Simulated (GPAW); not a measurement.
The system is Te2Mo.

```
Te Mo
1.0
     3.51820    0.00000    0.00000
    -1.75910    3.04685    0.00000
     0.00000    0.00000   13.97360
Te Mo
4 2
Direct
  0.66667 0.33333 0.37900
  0.33333 0.66667 0.62100
  0.33333 0.66667 0.87900
  0.66667 0.33333 0.12100
  0.66667 0.33333 0.75000
  0.33333 0.66667 0.25000
```

- Program: GPAW 26.7.0
- Task: relaxation of cell and atoms
- Functional: PBE
- Dispersion: D3(BJ)
- Potentials or basis: GPAW PAW data sets (gpaw-data 1.2.1)
- Cutoff: 600 eV
- Basis: pw
- k mesh: 5 × 5 × 2
- Occupations: fermi-dirac, width 0.05 eV
- Spin: no spin polarisation

At the start: pressure -1.1 GPa; volume 24.96 Å³/atom.

Q: How do energy, volume and symmetry change on relaxing?

A: Over 10 steps the energy falls by 5.3 meV/atom and the volume is 23.94 Å³/atom (-4.1 %); space group P6_3/mmc (No. 194, to 0.05 Å).

The path:
| step | energy change (eV) | largest force (eV/Å) | pressure (GPa) | volume (Å³) |
| --- | --- | --- | --- | --- |
| 1 | 0.0000 | 0.0959 | -1.13 | 149.79 |
| 2 | -0.0018 | 0.0922 | -1.09 | 149.60 |
| 3 | -0.0230 | 0.0084 | 0.00 | 145.03 |
| 4 | -0.0234 | 0.0127 | -0.02 | 145.12 |
| 5 | -0.0275 | 0.0534 | -0.08 | 145.31 |
| 6 | -0.0302 | 0.0713 | 0.01 | 144.78 |
| 7 | -0.0316 | 0.0577 | 0.15 | 143.93 |
| 8 | -0.0319 | 0.0335 | 0.15 | 143.62 |
| 9 | -0.0320 | 0.0125 | 0.10 | 143.57 |
| 10 | -0.0320 | 0.0029 | 0.04 | 143.63 |

Final structure:
```xyz
6
Lattice="3.4902 0.0000 0.0000 -1.7451 3.0226 0.0000 0.0000 0.0000 13.6150" Properties=species:S:1:pos:R:3 pbc="T T T"
Te    1.7451    1.0075    5.2167
Te    0.0000    2.0151    8.3983
Te    0.0000    2.0151   12.0242
Te    1.7451    1.0075    1.5908
Mo    1.7451    1.0075   10.2113
Mo    0.0000    2.0151    3.4037
```

Caveat: the k mesh is coarse; the real-space grid changes only in steps as the cell moves.

The PBE+D3(BJ) cell relaxation behind this (6 atoms in its input) took 5.3 min of wall time on one thread of Arm Neoverse V2. The host was shared, so the time is rough.
